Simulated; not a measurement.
Write the native input for the program that does the following.

* Task: single point
* Functional: PBEsol
* Potentials or basis: all-electron LAPW, scalar-relativistic
* Cutoff: 181 eV (chosen from the basis error)
* Basis error allowed: 0.001 eV/atom
* k mesh: 8 × 8 × 8
* Occupations: gaussian, width 0.1 eV
* Spin: no spin polarisation

Crystal: SnS.

```
Sn S
1.0
     0.00000    2.90000    2.90000
     2.90000    0.00000    2.90000
     2.90000    2.90000    0.00000
Sn S
1 1
Direct
  0.50000 0.50000 0.50000
  0.00000 0.00000 0.00000
```

Measurements of this composition are mostly on another form, of space group No. 62.

The input as run:

input.yaml

```yaml
crystal:
  lattice:
    - [0.0, 2.9, 2.9]
    - [2.9, 0.0, 2.9]
    - [2.9, 2.9, 0.0]
  atoms:
    - { symbol: Sn, position: [0.5, 0.5, 0.5] }
    - { symbol: S, position: [0.0, 0.0, 0.0] }
kpoints:
  mp_grid: { grid: [8, 8, 8] }
scf:
  occupations: { method: gaussian, width: 0.1 }
hamiltonian:
  xc: pbesol
  pseudopotentials: { kind: all_electron, lapw: { basis_error: 0.001 } }
output:
  forces: true
  stress: true
  eigenvalues: true
```

Potentials or basis: all-electron LAPW, scalar-relativistic.

Run with:

```bash
$ dft run input.yaml --threads 1 --pin off --max-ram 3072MiB --backend cpu --events-out ev --progress --plain --runs-dir out
```

Results of the run:

- Pressure: -1.8 GPa
- Band gap on the k mesh: 0.66 eV, indirect (least direct gap 0.72 eV)

Caveat: spin-orbit coupling is left out, which moves the levels of the heavy elements.

Wall time 4.4 s on 1 thread of Arm Neoverse V2, with other jobs on the host, peak memory 0.26 GiB.
